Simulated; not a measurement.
# Relaxation: CaCO3

Input:

```yaml
crystal:
  lattice:
    - [2.51068663, 1.44954585, 5.72502038]
    - [-2.51068663, 1.44954585, 5.72502038]
    - [0.0, -2.89910177, 5.72502038]
  atoms:
    - { symbol: Ca, position: [0.0, 0.0, 0.0] }
    - { symbol: Ca, position: [0.5, 0.5, 0.5] }
    - { symbol: C, position: [0.25, 0.25, 0.25] }
    - { symbol: C, position: [0.75, 0.75, 0.75] }
    - { symbol: O, position: [0.50667, 0.99333, 0.25] }
    - { symbol: O, position: [0.25, 0.50667, 0.99333] }
    - { symbol: O, position: [0.99333, 0.25, 0.50667] }
    - { symbol: O, position: [0.49333, 0.00667, 0.75] }
    - { symbol: O, position: [0.75, 0.49333, 0.00667] }
    - { symbol: O, position: [0.00667, 0.75, 0.49333] }
  symmetry: { tolerance: 0.0003 }
kpoints:
  mp_grid: { grid: [5, 5, 5], shift: [0, 0, 0] }
magnetization:
  spin_polarized: false
scf:
  occupations: { method: gaussian, width: 0.0487 }
  lower_state_search: "off"
hamiltonian:
  pseudopotentials: { kind: paw }
  xc: lda
basis:
  ecutwfc: 420
  fft_grid_basis: typed
relax:
  max_steps: 60
  cell: { p_target: 0.0 }
output:
  forces: true
  stress: true
  eigenvalues: true
  bader: true
  populations: true
  elf: true
  write_potential: true
  volumetric_format: npy
  dos:
    e_range: [-12, 8]
    de: 0.05
    projected: { site_lists: { C: [C], Ca: [Ca], O: [O] } }
  write_density: true
checkpoint:
  read: saved_state
```

Run with:

```bash
dft run input.yaml --threads 2 --pin off --max-ram 3584MiB --backend cpu --events-out ev --progress --plain --runs-dir out
```

Origin of the cell: a database entry, scaled a little.

The saved state is a converged single point of the same cell.

Steps («new basis» is an SCF on plane waves selected anew at the same cell):

```json
{"step": "1", "ΔF (meV/atom)": "0.0", "max force component (eV/Å)": "0.131", "P (GPa)": "-5.94", "volume (Å³)": "125.01", "SCF iterations": "5", "step was": "accepted"}
{"step": "2", "ΔF (meV/atom)": "-20.0", "max force component (eV/Å)": "0.209", "P (GPa)": "0.74", "volume (Å³)": "115.27", "SCF iterations": "7", "step was": "accepted"}
{"step": "3", "ΔF (meV/atom)": "-19.8", "max force component (eV/Å)": "0.024", "P (GPa)": "-0.22", "volume (Å³)": "116.91", "SCF iterations": "5", "step was": "accepted"}
{"step": "4", "ΔF (meV/atom)": "-19.9", "max force component (eV/Å)": "0.003", "P (GPa)": "-0.02", "volume (Å³)": "116.73", "SCF iterations": "4", "step was": "accepted"}
{"step": "5", "ΔF (meV/atom)": "-16.5", "max force component (eV/Å)": "0.001", "P (GPa)": "-0.49", "volume (Å³)": "116.73", "SCF iterations": "6", "step was": "new basis"}
{"step": "6", "ΔF (meV/atom)": "-17.0", "max force component (eV/Å)": "0.000", "P (GPa)": "0.01", "volume (Å³)": "116.08", "SCF iterations": "5", "step was": "accepted"}
{"step": "7", "ΔF (meV/atom)": "-16.6", "max force component (eV/Å)": "0.000", "P (GPa)": "-0.02", "volume (Å³)": "116.08", "SCF iterations": "6", "step was": "new basis"}
```

Step 1, with forces in eV/Å:

```xyz
10
Lattice="2.511 1.450 5.725 -2.511 1.450 5.725 0.000 -2.899 5.725" Properties=species:S:1:pos:R:3:forces:R:3 pbc="T T T" step=1
Ca    0.000    0.000    0.000    0.000    0.000    0.000
Ca    0.000    0.000    8.588    0.000    0.000    0.000
C     0.000    0.000    4.294    0.000    0.000    0.000
C     0.000    0.000   12.881    0.000    0.000    0.000
O    -1.222    1.450   10.019   -0.131    0.000    0.000
O    -0.644   -1.783   10.019    0.065   -0.113    0.000
O     1.866    0.333   10.019    0.065    0.113    0.000
O     1.222   -1.450    7.156    0.131    0.000    0.000
O     0.644    1.783    7.156   -0.065    0.113    0.000
O    -1.866   -0.333    7.156   -0.065   -0.113    0.000
```

Step 2, with forces in eV/Å:

```xyz
10
Lattice="2.463 1.422 5.486 -2.463 1.422 5.486 0.000 -2.844 5.486" Properties=species:S:1:pos:R:3:forces:R:3 pbc="T T T" step=2
Ca    0.000    0.000    0.000    0.000    0.000    0.000
Ca    0.000    0.000    8.228    0.000    0.000    0.000
C     0.000    0.000    4.114    0.000    0.000    0.000
C     0.000    0.000   12.343    0.000    0.000    0.000
O    -1.179    1.422    9.600   -0.209    0.000    0.000
O    -0.642   -1.732    9.600    0.105   -0.181    0.000
O     1.821    0.310    9.600    0.105    0.181    0.000
O     1.179   -1.422    6.857    0.209    0.000    0.000
O     0.642    1.732    6.857   -0.105    0.181    0.000
O    -1.821   -0.310    6.857   -0.105   -0.181    0.000
```

Step 3, with forces in eV/Å:

```xyz
10
Lattice="2.475 1.429 5.509 -2.475 1.429 5.509 0.000 -2.858 5.509" Properties=species:S:1:pos:R:3:forces:R:3 pbc="T T T" step=3
Ca    0.000    0.000    0.000    0.000    0.000    0.000
Ca    0.000    0.000    8.263    0.000    0.000    0.000
C     0.000    0.000    4.131    0.000    0.000    0.000
C     0.000    0.000   12.394    0.000    0.000    0.000
O    -1.193    1.429    9.640   -0.024    0.000    0.000
O    -0.641   -1.748    9.640    0.012   -0.021    0.000
O     1.834    0.319    9.640    0.012    0.021    0.000
O     1.193   -1.429    6.886    0.024    0.000    0.000
O     0.641    1.748    6.886   -0.012    0.021    0.000
O    -1.834   -0.319    6.886   -0.012   -0.021    0.000
```

Step 5, with forces in eV/Å:

```xyz
10
Lattice="2.474 1.429 5.503 -2.474 1.429 5.503 0.000 -2.857 5.503" Properties=species:S:1:pos:R:3:forces:R:3 pbc="T T T" step=5
Ca    0.000    0.000    0.000    0.000    0.000    0.000
Ca    0.000    0.000    8.255    0.000    0.000    0.000
C     0.000    0.000    4.128    0.000    0.000    0.000
C     0.000    0.000   12.383    0.000    0.000    0.000
O    -1.193    1.429    9.631   -0.001    0.000    0.000
O    -0.641   -1.747    9.631    0.000   -0.001    0.000
O     1.834    0.318    9.631    0.000    0.001    0.000
O     1.193   -1.429    6.879    0.001    0.000    0.000
O     0.641    1.747    6.879    0.000    0.001    0.000
O    -1.834   -0.318    6.879    0.000   -0.001    0.000
```

Step 7, with forces in eV/Å:

```xyz
10
Lattice="2.473 1.428 5.478 -2.473 1.428 5.478 0.000 -2.856 5.478" Properties=species:S:1:pos:R:3:forces:R:3 pbc="T T T" step=7
Ca    0.000    0.000    0.000    0.000    0.000    0.000
Ca    0.000    0.000    8.217    0.000    0.000    0.000
C     0.000    0.000    4.108    0.000    0.000    0.000
C     0.000    0.000   12.325    0.000    0.000    0.000
O    -1.192    1.428    9.586    0.000    0.000    0.000
O    -0.641   -1.746    9.586    0.000    0.000    0.000
O     1.832    0.318    9.586    0.000    0.000    0.000
O     1.192   -1.428    6.847    0.000    0.000    0.000
O     0.641    1.746    6.847    0.000    0.000    0.000
O    -1.832   -0.318    6.847    0.000    0.000    0.000
```

* Free energy lowered by: 16.6 meV/atom
* Volume change: -7.15 %
* Final pressure: -0.02 GPa
* Relaxation steps listed: 7
* Formation energy (elements under the same functional, gases as molecules, uncorrected): -2.577 eV/atom

Caveats: the relaxation held the start's symmetry, so the end may be a saddle point.

The run took 68 s on 2 threads of Arm Neoverse V1, with other jobs on the host, peak memory 0.44 GiB, from a saved density.
